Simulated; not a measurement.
# TiIN (Pmmn): reference runs

Aim: a first look at TiIN with PBE, on the cell as given and on a disturbed one.

Everything below comes from runs of the program. Logs are shortened: lines on timing, memory, paths and dates and some standing lists are left out, and cuts for length are marked.

**1. The crystal as given**

Symmetry: Pmmn, No. 59, orthorhombic system. Conventional cell: a = 3.515 Å, b = 3.941 Å, c = 8.955 Å, α = 90.00°, β = 90.00°, γ = 90.00°. I (site symmetry mm2) is surrounded by 2 Ti at 2.74 Å and 1 N at 3.09 Å. Ti (site symmetry mm2) is surrounded by 4 N at 2.01 to 2.02 Å. N (site symmetry mm2) is surrounded by 4 Ti at 2.01 to 2.02 Å.

**2. Single point, PBE**

input.yaml reads:

```yaml
crystal:
  lattice:
    - [3.515, 0.0, 0.0]
    - [0.0, 3.941, 0.0]
    - [0.0, 0.0, 8.955]
  atoms:
    - { symbol: I, position: [0.0, 0.0, 0.685] }
    - { symbol: I, position: [0.5, 0.5, 0.315] }
    - { symbol: Ti, position: [0.5, 0.0, 0.92] }
    - { symbol: Ti, position: [0.0, 0.5, 0.08] }
    - { symbol: "N", position: [0.0, 0.0, 0.03] }
    - { symbol: "N", position: [0.5, 0.5, 0.97] }
hamiltonian:
  xc: pbe
  pseudopotentials: { kind: paw }
kpoints:
  mp_grid: { grid: [8, 7, 3] }
scf:
  occupations: { method: fermi_dirac, width: 0.05 }
output:
  forces: true
  stress: true
  eigenvalues: true
  write_density: true
  write_potential: true
  elf: true
  volumetric_format: npy
```

Potentials or basis: built-in PAW.

Launch:

```bash
$ dft run input.yaml --threads 2 --pin off --max-ram 5120MiB --backend cpu --events-out ev --progress --plain --runs-dir out
```

Log:

```text
Warning: RAYON_NUM_THREADS=2 ignored (pool sized by the plan → 2); use --threads N
Engine: dft, aarch64-unknown-linux-gnu
Pseudopotentials: kind: paw
Pseudopotential: I, paw, valence charge 17, recommended cutoff 420 eV (normal), I.paw
Pseudopotential: Ti, paw, valence charge 12, recommended cutoff 420 eV (normal), Ti.paw
Pseudopotential: N, paw, valence charge 5, recommended cutoff 420 eV (normal), N.paw
Functional definition: PBE
  parameter kappa = 0.804
  parameter beta = 0.06672455060314922
  exchange = pbe_x(kappa = kappa, mu = beta*pi^2/3)
  correlation = pbe_c(beta = beta)
Crystal: 6 atoms, lattice volume = 124.050 Å³
Basis set: ecut = 420 eV, 2427 PW (Γ), exchange–correlation on 48×54×120 points (8 copies of the dense FFT grid, shifted against one another)
Bands: 41, of which v1, the nominal top of the filled ones, is band 34 counted from 1 (33 counted from 0)
Symmetry: 8 space group operations
Space group: Pmmn (ITA 59), of the structure as read, at distance tolerance 5.0e-5 Å
k-points: 40 of 168
Non-local potential: I, projectors of the file, l = 0: 2, l = 1: 2, l = 2: 2, l = 3: 2
Non-local potential: Ti, projectors of the file, l = 0: 3, l = 1: 2, l = 2: 3, l = 3: 1
Non-local potential: N, projectors of the file, l = 0: 2, l = 1: 2, l = 2: 1
PAW form: soft (Blöchl's): semilocal exchange-correlation on the pseudo side does not see the compensation charge
PAW one-centre angular grid: I, 590 points (default); XC on 64 Gauss nodes
PAW one-centre angular grid: Ti, 590 points (default); XC on 64 Gauss nodes
PAW one-centre angular grid: N, 110 points (default); XC on 64 Gauss nodes
Initial density: superposition of atomic densities (neutral atoms: chi_scale 0, normalization atom), corrected by the library's trained network
Initial wavefunctions: pseudopotential atomic-orbital guess
Functional: x = pbe(κ = 0.804, μ = 0.2195149727645171), c = pbe(β = 0.06672455060314922)
SCF iter   1: F=—  HF=-20799.971350 eV  |F-HF|=—  |Δ(HF+E_count)|=         —  Δρ=2.32e-3  dr2=2.87e-3  ethr=1.77e-3  ⟨swp⟩=6.8  Hψ=6719  notcnv=0
preconditioner: auto → Kerker (q_TF=auto, 2.468 Å⁻¹)  [metal: Δε(μ)=0.076 eV  Ē_g=7.656 eV  σ=0.050 eV  W_gap=0.33  n_scr=30 (ndim 8)  ℏωp=18.9 eV  f_vac=0.084  D(μ)=0.20/eV (n_scr^D=0)]
SCF iter   2: F=—  HF=-20799.972877 eV  |F-HF|=—  |Δ(HF+E_count)|=   1.53e-3  Δρ=1.36e-3  dr2=1.25e-3  ethr=4.22e-6  ⟨swp⟩=2.0  Hψ=3270  notcnv=0
SCF iter   3: F=—  HF=-20799.974020 eV  |F-HF|=—  |Δ(HF+E_count)|=   1.14e-3  Δρ=7.15e-4  dr2=7.49e-4  ethr=1.85e-6  ⟨swp⟩=2.3  Hψ=2446  notcnv=0
SCF iter   4: F=—  HF=-20799.973985 eV  |F-HF|=—  |Δ(HF+E_count)|=   3.46e-5  Δρ=2.37e-4  dr2=8.71e-5  ethr=1.10e-6  ⟨swp⟩=2.0  Hψ=2193  notcnv=0
SCF iter   5: F=—  HF=-20799.973983 eV  |F-HF|=—  |Δ(HF+E_count)|=   2.59e-6  Δρ=1.11e-4  dr2=2.57e-5  ethr=1.28e-7  ⟨swp⟩=2.4  Hψ=2434  notcnv=0
SCF iter   6: F=—  HF=-20799.973989 eV  |F-HF|=—  |Δ(HF+E_count)|=   5.91e-6  Δρ=4.33e-5  dr2=3.88e-6  ethr=3.78e-8  ⟨swp⟩=2.0  Hψ=2151  notcnv=0
SCF iter   7: F=—  HF=-20799.973990 eV  |F-HF|=—  |Δ(HF+E_count)|=   1.54e-6  Δρ=1.82e-5  dr2=6.29e-7  ethr=5.70e-9  ⟨swp⟩=2.0  Hψ=2323  notcnv=0
SCF iter   8: F=-20799.973990 eV  HF=-20799.973990 eV  |F-HF|=5.18e-8  |Δ(HF+E_count)|=   2.59e-7  Δρ=5.43e-6  dr2=6.74e-8  ethr=1.47e-10  ⟨swp⟩=11.1  Hψ=11910  notcnv=0
SCF 1 converged in 8 iterations: F = -20799.973990 eV  dr2 = 6.74e-8
SCF converged after 8 iterations
Free energy (F): -20799.973990 eV
Harris-Foulkes:  -20799.973990 eV  (|F-HF|=5.18e-8)
Internal energy: -20799.972397 eV  (E = F + TS)
E sigma→0 (E₀):  -20799.973194 eV
Entropy (-TS):   -0.001594 eV (-0.266 meV/atom)
Fermi energy:    8.634826 eV
--- Per-component energies (eV) ---
  E_band       = -1115.673731
  E_kinetic    = 1186.943227
  E_local      = -7514.173534  (includes V_loc(G=0)·N_el)
  E_nonlocal   = -80.048736
  E_hartree    = 3578.738886
  E_xc         = -574.393664
  E_vxc        = -658.063527  (∫ρ·V_xc dr)
  E_paw        = -11978.855260  (= ΣΔE_a)
  E_vpaw       = -1207.812123  (= ΣTr[D̂ρ^β])
  E_aug_tail   = 0.000359  (compensation charges beyond the density's cutoff)
  E_ewald      = -5418.183676
  E_smearing   = -0.001594  (= −TS)
  E_closure    = -0.000000  (closes the sum)
  Σ components = -20799.973990   (vs F -20799.973990, Δ=0.00e0)
--- Forces (eV/Å), atoms counted from 1 ---
  atom   1  I      0.00000000     0.00000000    -0.80722921
  atom   2  I     -0.00000000    -0.00000000     0.80722921
  atom   3  Ti    -0.00000000     0.00000000     0.73327923
  atom   4  Ti     0.00000000    -0.00000000    -0.73327923
  atom   5  N     -0.00000000    -0.00000000     0.42439716
  atom   6  N      0.00000000     0.00000000    -0.42439716
  max |Σ_I F_I| component: 5.55e-17 eV/Å
--- Stress (GPa, compression-positive) ---
        4.344651       0.000000      -0.000000
        0.000000       0.904011       0.000000
       -0.000000       0.000000       6.168979
  P = ⅓ Tr σ = 3.8059 GPa (38.059 kbar)
--- Band table (eV; the first three rows and the last of 40) ---
  k-point 0: bands = ["-48.7996", "-48.7341", "-36.0213", "-36.0210", "-36.0198", "-36.0198", "-35.9603", "-35.9602", "-35.9502", "-35.9498", "-35.9416", "-35.9415", "-25.1535", "-25.1477", "-25.0500", "-25.0394", "-24.9188", "-24.8796", "-6.3538", "-4.9244", "-4.2027", "-4.1335", "3.5724", "4.1176", "4.2498", "4.5509", "5.6941", "5.9256", "7.1396", "7.1877", "7.2612", "7.8668", "8.1080", "8.6249", "8.7071", "10.3679", "10.7024", "10.7488", "11.2843", "11.2924", "12.5470"]
  k-point 1: bands = ["-48.7996", "-48.7341", "-36.0213", "-36.0210", "-36.0198", "-36.0198", "-35.9603", "-35.9602", "-35.9502", "-35.9498", "-35.9416", "-35.9415", "-25.1535", "-25.1477", "-25.0500", "-25.0394", "-24.9188", "-24.8796", "-6.3486", "-4.9296", "-4.3406", "-3.9868", "3.3389", "4.1177", "4.2501", "4.8867", "5.8828", "5.9155", "6.7703", "7.0549", "7.4358", "7.9824", "8.0785", "8.4924", "8.7071", "10.4087", "10.6050", "10.7488", "11.1781", "11.3839", "12.6644"]
  k-point 2: bands = ["-48.7962", "-48.7372", "-36.0213", "-36.0210", "-36.0198", "-36.0198", "-35.9604", "-35.9603", "-35.9502", "-35.9499", "-35.9413", "-35.9412", "-25.1663", "-25.1610", "-25.0412", "-25.0214", "-24.9234", "-24.8878", "-6.2164", "-4.8933", "-4.1423", "-4.0787", "3.4362", "4.2153", "4.2543", "4.5047", "5.6057", "5.6805", "6.7387", "6.9567", "7.1059", "7.6471", "7.9096", "8.3394", "9.3133", "10.2028", "10.5116", "10.7309", "10.7781", "11.5107", "12.6489"]
  k-point 39: bands = ["-48.7609", "-48.7609", "-36.0232", "-36.0232", "-36.0123", "-36.0123", "-35.9626", "-35.9626", "-35.9502", "-35.9502", "-35.9381", "-35.9381", "-25.2244", "-25.2244", "-25.0806", "-25.0806", "-24.8978", "-24.8978", "-4.6922", "-4.6922", "-3.2307", "-3.2307", "2.9556", "2.9556", "4.4303", "4.4303", "5.1539", "5.1539", "5.6249", "5.6249", "6.4871", "6.4871", "6.7380", "6.7380", "9.8168", "9.8168", "10.4882", "10.4882", "11.4343", "11.4343", "11.6939"]
```

Run time: 8.3 s. Hardware: 2 threads of Arm Neoverse V1, shared host; peak memory 0.48 GiB.

What came out:

| Quantity | Value |
| --- | --- |
| Free energy | -20799.9740 eV |
| Pressure | 3.8 GPa |
| Largest force | 0.807 eV/Å |
| Band gap on the k mesh | 0.08 eV, direct |

Forces in eV/Å, atoms in the order of the input:
```
I    0.000  0.000 -0.807
I    0.000  0.000  0.807
Ti   0.000  0.000  0.733
Ti   0.000  0.000 -0.733
N    0.000  0.000  0.424
N    0.000  0.000 -0.424
```

Stress tensor (GPa, compression positive):
```
4.34 0.00 0.00
0.00 0.90 0.00
0.00 0.00 6.17
```

Caveat: odd divisions of the mesh miss points on the zone boundary, where band edges often lie, so the gap on the mesh can be too wide; spin-orbit coupling is left out, which moves the levels of the heavy elements; this functional lacks dispersion, which binds the layers, so the pressure and a relaxed spacing across them are unreliable.

**3. Single point, PBE (atoms moved at random, drawn with an rms of 0.05 Å)**

input.yaml reads:

```yaml
crystal:
  lattice:
    - [3.515, 0.0, 0.0]
    - [0.0, 3.941, 0.0]
    - [0.0, 0.0, 8.955]
  atoms:
    - { symbol: I, position: [0.004009, 5.3e-05, 0.687853] }
    - { symbol: I, position: [0.502429, 0.510929, 0.316884] }
    - { symbol: Ti, position: [0.485631, -0.006225, 0.921512] }
    - { symbol: Ti, position: [-0.004263, 0.509116, 0.077794] }
    - { symbol: "N", position: [0.006232, -0.006948, 0.034491] }
    - { symbol: "N", position: [0.481074, 0.490587, 0.973788] }
hamiltonian:
  xc: pbe
  pseudopotentials: { kind: paw }
kpoints:
  mp_grid: { grid: [8, 7, 3] }
scf:
  occupations: { method: fermi_dirac, width: 0.05 }
output:
  forces: true
  stress: true
  eigenvalues: true
```

Potentials or basis: built-in PAW.

Launch:

```bash
$ dft run input.yaml --threads 2 --pin off --max-ram 5120MiB --backend cpu --events-out ev --progress --plain --runs-dir out
```

Log:

```text
Warning: RAYON_NUM_THREADS=2 ignored (pool sized by the plan → 2); use --threads N
Engine: dft, aarch64-unknown-linux-gnu
[... 73 lines left out ...]
  k-point 0: bands = ["-48.8424", "-48.6758", "-36.1123", "-36.1099", "-36.0549", "-36.0393", "-36.0336", "-35.9133", "-35.9124", "-35.8478", "-35.8395", "-35.8284", "-25.1986", "-25.1663", "-25.0787", "-24.9985", "-24.8948", "-24.8534", "-6.4046", "-5.0081", "-4.2679", "-4.0450", "3.5374", "4.0924", "4.2168", "4.5628", "5.6508", "5.8525", "7.1090", "7.1297", "7.3669", "7.8872", "8.0652", "8.5292", "8.7800", "10.3967", "10.6305", "10.8018", "11.2091", "11.3413", "12.5111"]
  k-point 1: bands = ["-48.8424", "-48.6758", "-36.1123", "-36.1099", "-36.0549", "-36.0393", "-36.0336", "-35.9133", "-35.9124", "-35.8478", "-35.8395", "-35.8284", "-25.1986", "-25.1663", "-25.0787", "-24.9985", "-24.8948", "-24.8534", "-6.3998", "-5.0116", "-4.3584", "-3.9471", "3.3138", "4.0938", "4.2176", "4.8795", "5.8068", "5.8878", "6.7486", "7.0383", "7.4886", "7.9871", "8.0395", "8.4513", "8.7359", "10.4212", "10.5530", "10.8006", "11.1785", "11.3600", "12.6029"]
  k-point 2: bands = ["-48.8408", "-48.6770", "-36.1123", "-36.1099", "-36.0549", "-36.0394", "-36.0333", "-35.9133", "-35.9124", "-35.8479", "-35.8396", "-35.8281", "-25.2095", "-25.1754", "-25.0715", "-24.9865", "-24.8996", "-24.8600", "-6.2659", "-4.9710", "-4.2088", "-3.9898", "3.3977", "4.1713", "4.2196", "4.5100", "5.5409", "5.6385", "6.7109", "6.9922", "7.0939", "7.5900", "7.9196", "8.3679", "9.2745", "10.1795", "10.5116", "10.7325", "10.8351", "11.5426", "12.6173"]
  k-point 84: bands = ["-48.8285", "-48.6777", "-36.1142", "-36.1024", "-36.0570", "-36.0397", "-36.0302", "-35.9152", "-35.9054", "-35.8500", "-35.8398", "-35.8247", "-25.2585", "-25.2473", "-25.1491", "-25.0013", "-24.8780", "-24.8761", "-4.7629", "-4.7010", "-3.3292", "-3.0998", "2.8412", "2.9622", "4.3374", "4.5426", "4.9925", "5.1713", "5.4682", "5.6686", "6.3551", "6.5403", "6.6302", "6.8717", "9.7382", "9.8255", "10.4045", "10.7129", "11.3784", "11.5095", "11.6232"]
```

It took 21 s on 2 threads of Arm Neoverse V1, shared host; peak memory 0.57 GiB.

Results:

* Free energy: -20799.9041 eV
* Pressure: 4.5 GPa
* Largest force: 1.349 eV/Å
* Band gap on the k mesh: 0.21 eV, indirect (least direct gap 0.25 eV)

Forces on the atoms (eV/Å):
```
I   -0.151 -0.032 -0.913
I   -0.094 -0.039  0.612
Ti   0.296  0.148  0.994
Ti  -0.181 -0.465  0.232
N   -0.786  0.136  0.034
N    0.915  0.253 -0.959
```

Caveat: odd divisions of the mesh miss points on the zone boundary, where band edges often lie, so the gap on the mesh can be too wide; spin-orbit coupling is left out, which moves the levels of the heavy elements. A k mesh can miss the band edges.
